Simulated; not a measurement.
# LiBr (P6_3mc), symmetry broken, then relaxed

These are results of DFT PBE, scalar-relativistic, plane waves, PAW, not measurements. The runs took a 420 eV cutoff, a Γ-centred 6×6×4 mesh and Gaussian smearing (0.05 eV). No spin polarisation. Energies are free energies at this smearing, counted from the undisturbed cell; pressure is positive in compression.

Zero of the scan (relaxed at this level; this wurtzite form isn't the usual structure):

```xyz
4
Lattice="4.1892 0.0000 0.0000 -2.0946 3.6279 0.0000 0.0000 0.0000 6.7504" Properties=species:S:1:pos:R:3 pbc="T T T"
Li    2.0946    1.2093    5.9205
Li    0.0000    2.4186    2.5453
Br    2.0946    1.2093    3.3613
Br    0.0000    2.4186    6.7365
```

The atoms are displaced (Å, in the unstrained cell):

| atom | ux | uy | uz |
| --- | --- | --- | --- |
| Li1 | -0.026 | -0.025 | 0.011 |
| Li2 | 0.077 | 0.076 | -0.032 |
| Br3 | -0.026 | -0.025 | 0.011 |
| Br4 | -0.026 | -0.025 | 0.011 |

Cell and atoms are then relaxed.

Q: Does the relaxation return to the undisturbed structure?

A: Yes (up to a choice of domain or origin): same space group and volume, and an energy 0.0 meV/atom from it. The disturbance itself cost 4.2 meV/atom. The final space group reads P6_3mc (tolerance 0.05 Å) and the volume changes by 0.01 %.

Final structure:

```
CELL_PARAMETERS angstrom
4.19121 -0.00080 0.00175
-2.09630 3.62969 0.00041
0.00282 0.00238 6.74543
ATOMIC_POSITIONS crystal
Li 0.66514 0.33226 0.87716
Li 0.33519 0.66796 0.37714
Br 0.66784 0.33422 0.49783
Br 0.33184 0.66555 0.99787
```

The relaxation, step by step (energy from the first step; small jumps at an unchanged geometry come where the plane waves are selected anew for the new cell):

```
step  ΔE (meV/atom) largest force component (eV/Å) pressure (GPa)
   1            0.0                           0.163            0.09
   2           -3.7                           0.061            0.06
   3           -4.2                           0.003            0.00
   4           -4.2                           0.003            0.00
```

Frames along the relaxation (Å, eV/Å):

```xyz
4
Lattice="4.189 0.000 0.000 -2.095 3.628 0.000 0.000 0.000 6.750" Properties=species:S:1:pos:R:3:forces:R:3 pbc="T T T" step=1
Li    2.069    1.184    5.931   -0.002   -0.002   -0.024
Li    0.077    2.494    2.513   -0.116   -0.163    0.066
Br    2.069    1.184    3.372    0.110    0.156    0.001
Br   -0.026    2.393    6.747    0.009    0.009   -0.043
4
Lattice="4.185 -0.004 0.003 -2.096 3.627 0.000 0.004 0.003 6.748" Properties=species:S:1:pos:R:3:forces:R:3 pbc="T T T" step=2
Li    2.078    1.193    5.913    0.001    0.001    0.017
Li    0.031    2.451    2.545   -0.043   -0.061    0.002
Br    2.096    1.207    3.360    0.034    0.053    0.011
Br   -0.014    2.403    6.745    0.008    0.007   -0.031
4
Lattice="4.191 -0.001 0.002 -2.096 3.630 0.000 0.003 0.002 6.745" Properties=species:S:1:pos:R:3:forces:R:3 pbc="T T T" step=3
Li    2.094    1.208    5.918    0.001    0.001    0.001
Li    0.006    2.425    2.545   -0.003   -0.003    0.001
Br    2.100    1.214    3.359    0.000    0.000    0.000
Br   -0.002    2.418    6.732    0.001    0.001   -0.001
4
Lattice="4.191 -0.001 0.002 -2.096 3.630 0.000 0.003 0.002 6.745" Properties=species:S:1:pos:R:3:forces:R:3 pbc="T T T" step=4
Li    2.094    1.208    5.918    0.001    0.001    0.001
Li    0.006    2.425    2.545   -0.003   -0.003    0.001
Br    2.100    1.214    3.359    0.000    0.000    0.000
Br   -0.002    2.418    6.732    0.001    0.001   -0.001
```

Cost: 3 runs of about 0.88 core-minutes in all, on Arm Neoverse V2 (shared hosts).